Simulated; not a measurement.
# All-electron card of Sr2HN

```
CELL_PARAMETERS angstrom
1.90675 1.10086 6.30226
-1.90675 1.10086 6.30226
0.00000 -2.20172 6.30226
ATOMIC_POSITIONS crystal
Sr 0.76126 0.76126 0.76126
Sr 0.23874 0.23874 0.23874
H 0.00000 0.00000 0.00000
N 0.50000 0.50000 0.50000
```

Atoms are numbered in the order listed.

The conventional cell has a = 3.813 Å, b = 3.813 Å, c = 18.907 Å, α = 90.00°, β = 90.00°, γ = 120.00°. Around Sr (atom 1) lie 3 N at 2.59 Å and 3 H at 2.84 Å. Around H (atom 3) lie 6 Sr at 2.84 Å. N (atom 4) has 6 Sr at 2.59 Å as nearest neighbours.

The cell is the one relaxed in the Materials Project (mp-690794), not relaxed further here; entries there can be hypothetical.

Levels of theory: DFT, PBEsol, all-electron LAPW, scalar-relativistic; DFT, PBEsol, PAW with the program's default frozen-core files, scalar-relativistic.

For LAPW: a Γ-centred 9×9×9 k mesh, Fermi–Dirac smearing of 0.01 eV, basis error target 0.5 meV/atom, no spin polarisation. PAW takes a cutoff of 420 eV at this cell (files made with PBE, cores remade for this functional). The runs share mesh, smearing and spin set-up. Values come from LAPW unless marked.

```json
{
 "Band gap": "1.74 eV",
 "Stress xx, yy, zz (compression positive)": "-1.91, -1.91, -1.48 GPa",
 "Bader charges (from the PAW run)": "Sr1 +1.32, H3 -0.76, N4 -1.89 e",
 "Volume per atom": "19.84 Å³"
}
```

Q: Give the computed value. Löwdin charges (with 0.66 e of the cell spilling out of the atomic basis, so their sizes and signs hang on that basis).

A: Sr1 1.49, H3 -0.62, N4 -1.71 e.

Q: Pressure at this cell: what does the calculation give?

A: -1.77 GPa.

Q: Give the computed value. Largest force.

A: 0.129 eV/Å on Sr1.

Cost: of two timed runs behind this (inputs of 4 atoms), the shorter took 29 s of wall time and the longer 81 s, on one thread of Arm Neoverse V2. Launch command: `dft run input.yaml --threads 1 --pin off --max-ram 4096MiB --backend cpu --events-out ev --progress --plain --runs-dir out`. The hosts were shared with other jobs. The program was a development build.
